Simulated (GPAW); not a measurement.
Runs of GPAW 26.7.0 on WC (Qusongite). The structure is hexagonal, space group P-6m2 (No. 187). Conventional cell: a = 2.907 Å, b = 2.907 Å, c = 2.837 Å, α = 90.00°, β = 90.00°, γ = 120.00°. W (site symmetry -6m2) has 6 C at 2.20 Å as nearest neighbours. C (site symmetry -6m2) has 6 W at 2.20 Å as nearest neighbours. 

```csv
task,level,potentials or basis,spin,cell,k mesh,ranks,optimizer,fmax,max steps,eigensolver,mesh quality,gap on the mesh (eV),pressure (GPa),relaxed volume (Å³/atom)
single point,LDA,"the program's PAW data sets (release 1.2.1) made for this functional, pw","non-collinear, zero start, SOC",as given,4 × 4 × 4,4,-,-,-,-,coarse,none,-,-
relaxation of cell and atoms,PBEsol,"PAW data sets generated in the run's folder for this functional, pw",off,relaxed,7 × 7 × 7,-,LBFGS,0.02 eV/Å,100,-,not flagged,none,0.0,10.28
relaxation of cell and atoms,TASK,"GPAW PAW data sets (gpaw-data 1.2.1), pw",off,relaxed,7 × 7 × 7,-,BFGS,0.02 eV/Å,40,-,not flagged,none,0.0,10.56
relaxation of cell and atoms,revTPSS+D3,"GPAW PAW data sets (gpaw-data 1.2.1), pw",off,relaxed to 5 GPa,7 × 7 × 7,-,FIRE,0.02 eV/Å,40,davidson,not flagged,none,5.0,-
band structure,LDA,"JTH PAW 2.0, LDA, pw",off,as given,7 × 7 × 7,-,-,-,-,-,not flagged,-,(b),-
band structure,LDA,"the program's PAW data sets (release 1.2.1) made for this functional, pw","SOC, no magnetisation",as given,7 × 7 × 7,-,-,-,-,-,not flagged,-,-11.2,-
band structure,SCAN,"GPAW PAW data sets (gpaw-data 1.2.1), pw","SOC, no magnetisation",as given,7 × 7 × 7,-,-,-,-,-,not flagged,-,(a),-
```

Alike in all rows: cutoff (eV) 800; smearing fermi-dirac 0.05 eV.

Question: Estimate the missing entries.

Answer: (a) -2.8; (b) -9.6.

Caveats: some runs use coarse meshes; this program's spin-orbit splittings come out too wide for heavy elements (some runs); the real-space grid changes only in steps as the cell moves (some runs); the PAW data sets were made with another functional, which shifts forces and pressure a little (some runs); spin-orbit coupling was added after a scalar SCF, so levels and gaps hold it while energy, forces, pressure and moments don't (some runs); pairwise dispersion overbinds metals, which lowers pressure and volume (some runs); the program truncates these outside data sets (some runs); spin-orbit coupling is left out, which moves the levels of the heavy elements (some runs).

A k mesh can miss the band edges, and rows without SOC leave out spin-orbit coupling on W.

A gap of «none» marks a metal or a gap under the smearing width.

Runs at the PBE level aren't shown here.

Wall-clock times with 2 atoms in the input: LDA band structure (2 runs), 16 to 28 s each on one thread; PBEsol cell relaxation, 34 s on one thread; LDA single point with spin-orbit coupling, 48 s on 4 MPI ranks; SCAN band structure, 72 s on one thread; TASK cell relaxation, 3.6 min on one thread; revTPSS+D3 cell relaxation, 11 min on one thread. They ran on various AMD EPYC and Arm Neoverse processors. Each time covers all that its run computed. The hosts were shared with other jobs, which can slow a run.
